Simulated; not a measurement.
MgTl: levels along high-symmetry lines

```xyz
2
Lattice="3.6350 0.0000 0.0000 0.0000 3.6350 0.0000 0.0000 0.0000 3.6350" Properties=species:S:1:pos:R:3 pbc="T T T"
Mg    0.0000    0.0000    0.0000
Tl    1.8175    1.8175    1.8175
```

Atom numbers follow the list: Mg1, Tl2.

The cell is COD entry 1523145, as deposited and not checked against the literature; nothing was relaxed. It is an old determination, and later ones may differ.

No spin–orbit coupling, which matters for the heavy atoms here.

Computed with DFT, PBE, all-electron LAPW, scalar-relativistic.

The runs use a Γ-centred 9×9×9 k mesh, Fermi–Dirac smearing of 0.05 eV, basis error target 0.5 meV/atom, no spin polarisation.

Points in fractions of the reciprocal vectors of this cell: Γ (0, 0, 0), X (0, 0.5, 0), M (0.5, 0.5, 0), R (0.5, 0.5, 0.5). The path joins them by straight lines in the order Γ–X–M–Γ–R–X–R–M; legs that retrace an earlier one aren't tabulated. Energies are in eV from the Fermi level.

Task: Metal or insulator at this level of theory?

Result: No gap opens: metallic or semimetallic.

Task: Tabulate bands 18 to 25, counted from the lowest band of the run, along the path.

Result: 
```json
{"k (1/Å)": "0.00", "point": "Γ", "band 18": "-11.49", "band 19": "-11.49", "band 20": "-11.49", "band 21": "-9.63", "band 22": "2.38", "band 23": "2.38", "band 24": "2.38", "band 25": "3.36"}
{"k (1/Å)": "0.22", "point": "", "band 18": "-11.51", "band 19": "-11.51", "band 20": "-11.49", "band 21": "-9.45", "band 22": "0.40", "band 23": "2.59", "band 24": "2.59", "band 25": "4.08"}
{"k (1/Å)": "0.43", "point": "", "band 18": "-11.56", "band 19": "-11.56", "band 20": "-11.48", "band 21": "-8.90", "band 22": "-1.94", "band 23": "3.18", "band 24": "3.18", "band 25": "4.60"}
{"k (1/Å)": "0.65", "point": "", "band 18": "-11.60", "band 19": "-11.60", "band 20": "-11.48", "band 21": "-8.04", "band 22": "-3.93", "band 23": "4.03", "band 24": "4.03", "band 25": "5.31"}
{"k (1/Å)": "0.86", "point": "X", "band 18": "-11.62", "band 19": "-11.58", "band 20": "-11.48", "band 21": "-7.40", "band 22": "-4.94", "band 23": "4.63", "band 24": "4.63", "band 25": "5.89"}
{"k (1/Å)": "1.08", "point": "", "band 18": "-11.62", "band 19": "-11.55", "band 20": "-11.50", "band 21": "-7.24", "band 22": "-4.73", "band 23": "2.68", "band 24": "4.40", "band 25": "4.87"}
{"k (1/Å)": "1.30", "point": "", "band 18": "-11.61", "band 19": "-11.54", "band 20": "-11.46", "band 21": "-6.77", "band 22": "-4.12", "band 23": "0.31", "band 24": "2.34", "band 25": "5.55"}
{"k (1/Å)": "1.51", "point": "", "band 18": "-11.60", "band 19": "-11.58", "band 20": "-11.35", "band 21": "-6.02", "band 22": "-3.24", "band 23": "-1.67", "band 24": "0.57", "band 25": "6.54"}
{"k (1/Å)": "1.73", "point": "M", "band 18": "-11.60", "band 19": "-11.60", "band 20": "-11.30", "band 21": "-5.49", "band 22": "-2.62", "band 23": "-2.62", "band 24": "-0.34", "band 25": "7.20"}
{"k (1/Å)": "2.03", "point": "", "band 18": "-11.59", "band 19": "-11.59", "band 20": "-11.39", "band 21": "-6.58", "band 22": "-2.39", "band 23": "-2.17", "band 24": "1.49", "band 25": "5.82"}
{"k (1/Å)": "2.34", "point": "", "band 18": "-11.59", "band 19": "-11.55", "band 20": "-11.55", "band 21": "-8.18", "band 22": "-1.40", "band 23": "-0.92", "band 24": "4.00", "band 25": "4.81"}
{"k (1/Å)": "2.65", "point": "", "band 18": "-11.53", "band 19": "-11.51", "band 20": "-11.51", "band 21": "-9.26", "band 22": "0.36", "band 23": "0.90", "band 24": "2.80", "band 25": "4.76"}
{"k (1/Å)": "2.95", "point": "Γ", "band 18": "-11.49", "band 19": "-11.49", "band 20": "-11.49", "band 21": "-9.63", "band 22": "2.38", "band 23": "2.38", "band 24": "2.38", "band 25": "3.36"}
{"k (1/Å)": "3.33", "point": "", "band 18": "-11.53", "band 19": "-11.53", "band 20": "-11.53", "band 21": "-9.08", "band 22": "0.34", "band 23": "1.10", "band 24": "1.10", "band 25": "6.57"}
{"k (1/Å)": "3.70", "point": "", "band 18": "-11.63", "band 19": "-11.58", "band 20": "-11.58", "band 21": "-7.49", "band 22": "-0.89", "band 23": "-0.13", "band 24": "-0.13", "band 25": "5.52"}
{"k (1/Å)": "4.07", "point": "", "band 18": "-11.74", "band 19": "-11.38", "band 20": "-11.38", "band 21": "-5.17", "band 22": "-0.92", "band 23": "-0.47", "band 24": "-0.47", "band 25": "2.51"}
{"k (1/Å)": "4.45", "point": "R", "band 18": "-11.79", "band 19": "-11.29", "band 20": "-11.29", "band 21": "-3.67", "band 22": "-0.31", "band 23": "-0.31", "band 24": "-0.31", "band 25": "2.00"}
{"k (1/Å)": "4.75", "point": "", "band 18": "-11.74", "band 19": "-11.38", "band 20": "-11.32", "band 21": "-4.66", "band 22": "-1.57", "band 23": "-0.12", "band 24": "0.18", "band 25": "1.71"}
{"k (1/Å)": "5.06", "point": "", "band 18": "-11.62", "band 19": "-11.57", "band 20": "-11.41", "band 21": "-6.13", "band 22": "-3.32", "band 23": "0.80", "band 24": "1.52", "band 25": "2.88"}
{"k (1/Å)": "5.36", "point": "", "band 18": "-11.65", "band 19": "-11.53", "band 20": "-11.51", "band 21": "-7.09", "band 22": "-4.52", "band 23": "2.54", "band 24": "3.39", "band 25": "4.41"}
{"k (1/Å)": "5.67", "point": "X", "band 18": "-11.62", "band 19": "-11.58", "band 20": "-11.48", "band 21": "-7.40", "band 22": "-4.94", "band 23": "4.63", "band 24": "4.63", "band 25": "5.89"}
{"k (1/Å)": "6.89", "point": "R", "band 18": "-11.79", "band 19": "-11.29", "band 20": "-11.29", "band 21": "-3.67", "band 22": "-0.31", "band 23": "-0.31", "band 24": "-0.31", "band 25": "2.00"}
{"k (1/Å)": "7.11", "point": "", "band 18": "-11.77", "band 19": "-11.35", "band 20": "-11.29", "band 21": "-4.16", "band 22": "-0.93", "band 23": "-0.93", "band 24": "0.66", "band 25": "1.00"}
{"k (1/Å)": "7.32", "point": "", "band 18": "-11.70", "band 19": "-11.49", "band 20": "-11.29", "band 21": "-4.88", "band 22": "-1.80", "band 23": "-1.80", "band 24": "0.25", "band 25": "2.77"}
{"k (1/Å)": "7.54", "point": "", "band 18": "-11.63", "band 19": "-11.63", "band 20": "-11.30", "band 21": "-5.34", "band 22": "-2.41", "band 23": "-2.41", "band 24": "-0.19", "band 25": "5.34"}
{"k (1/Å)": "7.76", "point": "M", "band 18": "-11.60", "band 19": "-11.60", "band 20": "-11.30", "band 21": "-5.49", "band 22": "-2.62", "band 23": "-2.62", "band 24": "-0.34", "band 25": "7.20"}
```

Run time: the run behind this (2 atoms in its input) took 13 s (wall time) on one thread (processor not recorded). The program was a development build.
